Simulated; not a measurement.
# Zr under changes of volume

One of the cells (23.719 Å³/atom); the others are scaled copies at fixed shape and fractional positions:

```
Zr
1.0
    -1.81000    1.81000    1.81000
     1.81000   -1.81000    1.81000
     1.81000    1.81000   -1.81000
Zr
1
Direct
  0.00000 0.00000 0.00000
```

This isn't the form of Zr at room conditions, which is hcp.

```yaml
Program: an electronic-structure code
Functional: r2SCAN
Potentials_or_basis: built-in PAW
Cutoff: "500 eV (not typed: the program's choice for these potentials)"
k_mesh: 10 × 10 × 10
Occupations: fermi-dirac, width 0.05 eV
Spin: spin-orbit coupling, no magnetisation
```

```csv
volume (Å³/atom),energy over the lowest point (meV/atom),pressure (GPa)
22.296,4.05,2.3
22.770,0.00,0.5
23.245,0.80,-1.1
23.719,6.38,-2.7
24.193,16.61,-4.2
24.668,31.25,-5.6
25.142,?,?
```

Problem. What does the run at 25.142 Å³/atom give?

Solution. Energy over the lowest point 49.96 meV/atom; pressure -6.9 GPa.

Worked out: A Birch-Murnaghan fit of order 3 (a polynomial in V^(-2/3)) to the other rows has its minimum at 22.93 Å³/atom with B0 = V·E''(V) = 79 GPa (rough, since the energies scatter). It gives 50.17 meV/atom at 25.142 Å³/atom, against the run's 49.96, and -dE/dV = -7.1 GPa, against -6.9.

Energies are extrapolated to zero smearing.

Caveats: the PAW data sets come from PBE, with cores solved anew for the run's functional, which leaves a small shift of forces and pressure.

Timing: 7 timed runs behind this (r2SCAN single point with spin-orbit coupling) needed 4.8 to 6.8 s of wall time each (median 4.9 s), on 2 threads of Arm Neoverse V1. Launch command: `dft run input.yaml --threads 2 --pin off --max-ram 5632MiB --backend cpu --events-out ev --progress --plain --runs-dir out`. The hosts were shared, and the program was a development build.
